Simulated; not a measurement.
## ZnS: P on a S site

These are results of DFT PBE, scalar-relativistic, plane waves, PAW, not measurements. Run with 420 eV cutoff, 4×4×4 k-mesh, Gaussian smearing of 0.01 eV, collinear spin in charge 0 alone.

Host crystal, relaxed:

```
Zn S
1.0
     0.00000    2.72115    2.72115
     2.72115    0.00000    2.72115
     2.72115    2.72115    0.00000
Zn S
1 1
Direct
  0.00000 0.00000 0.00000
  0.25000 0.25000 0.25000
```

Supercell of 16 atoms, rows in host cell vectors: 0 -2 2; 0 0 2; -2 0 2. Atoms relax at the host's cell, keeping the symmetry that the supercell leaves at the site. The cell is small, so energies carry finite-size errors of tenths of an eV. The host's Kohn–Sham gap is 2.02 eV. Atoms are taken from and returned to the elements' standard states. Charged cells are corrected for image charges with the computed static dielectric tensor (mean 9.4) and aligned with the host's potential at far atoms (alignment terms reach 0.23 eV; the program doubts the alignment in some charges, where it is up to 0.23 eV). No band-filling term is added, and the Fermi level counts from the host's valence band top.

Starting moments were lost in some runs.

Defect: P on a S site set at (0.250, 0.250, 0.250) of the host cell. Before relaxation its nearest neighbours are 4 Zn at 2.36 Å.

| charge | E_f at the valence band top (eV) | over the neutral state (eV) | moment (μB) | largest move (Å) | atoms near the site |
| --- | --- | --- | --- | --- | --- |
| +1 | 2.31 | 0.09 | 0.00 | 0.02 | 4 Zn at 2.38 Å |
| 0 | 2.22 | 0.00 | 0.00 | 0.03 | 4 Zn at 2.33 Å |
| -1 | 2.93 | 0.71 | 0.00 | 0.08 | 4 Zn at 2.27 Å |

Among the charges computed the stable one is 0 at the valence band top, changing to -1 at 0.71 eV. In charge +1 the extra carrier would gain by moving to a band edge of the host, so it isn't bound in the gap. In charge +1, 0 the cell has partly filled bands: a level of the defect may be part filled, the carrier may sit in the host's bands, or levels may cross between the k points, so transitions that involve it are doubtful.

Cost: 4 runs of about 10 core-minutes in all, on Arm Neoverse V1 (shared hosts).